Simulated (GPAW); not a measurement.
Crystal: CuI (Marshite).

```
I Cu
1.0
     0.00000    3.03150    3.03150
     3.03150    0.00000    3.03150
     3.03150    3.03150    0.00000
I Cu
1 1
Direct
  0.00000 0.00000 0.00000
  0.75000 0.75000 0.75000
```

| Property | Result |
| --- | --- |
| Program | GPAW 26.7.0 |
| Task | relaxation of cell and atoms |
| Functional | PBEsol |
| Dispersion | D4 |
| Potentials or basis | PAW data sets generated in the run's folder for this functional |
| Cutoff | 600 eV |
| Basis | pw |
| k mesh | 8 × 8 × 8 |
| Occupations | fermi-dirac, width 0.05 eV |
| Spin | no spin polarisation |

At the start: pressure -3.1 GPa; volume 27.86 Å³/atom.

**Question.** Where does the relaxation end?

**Answer.** Over 4 steps the energy falls by 18.5 meV/atom and the volume is 26.01 Å³/atom (-6.7 %); space group F-43m (No. 216, to 0.05 Å).

Step by step:
```tsv
step	energy change (eV)	largest force (eV/Å)	pressure (GPa)	volume (Å³)
1	0.0000	0.0000	-3.06	55.72
2	-0.0110	0.0000	-2.64	55.09
3	-0.0365	0.0000	0.38	51.61
4	-0.0371	0.0000	-0.04	52.01
```

Final structure:
```
I Cu
1.0
     0.00000    2.96272    2.96272
     2.96272    0.00000    2.96272
     2.96272    2.96272    0.00000
I Cu
1 1
Direct
  0.00000 0.00000 0.00000
  0.75000 0.75000 0.75000
```

Caveat: with this Cu data set, volumes or pressures lay over 1.5 % or 2 GPa off other programs in two to four cells of ten; the real-space grid changes only in steps as the cell moves.

Time and hardware: the PBEsol+D4 cell relaxation behind this (2 atoms in its input) needed 2 min on one thread of AMD EPYC 7R43 (Zen 3). The host was shared with other jobs, which can slow a run.
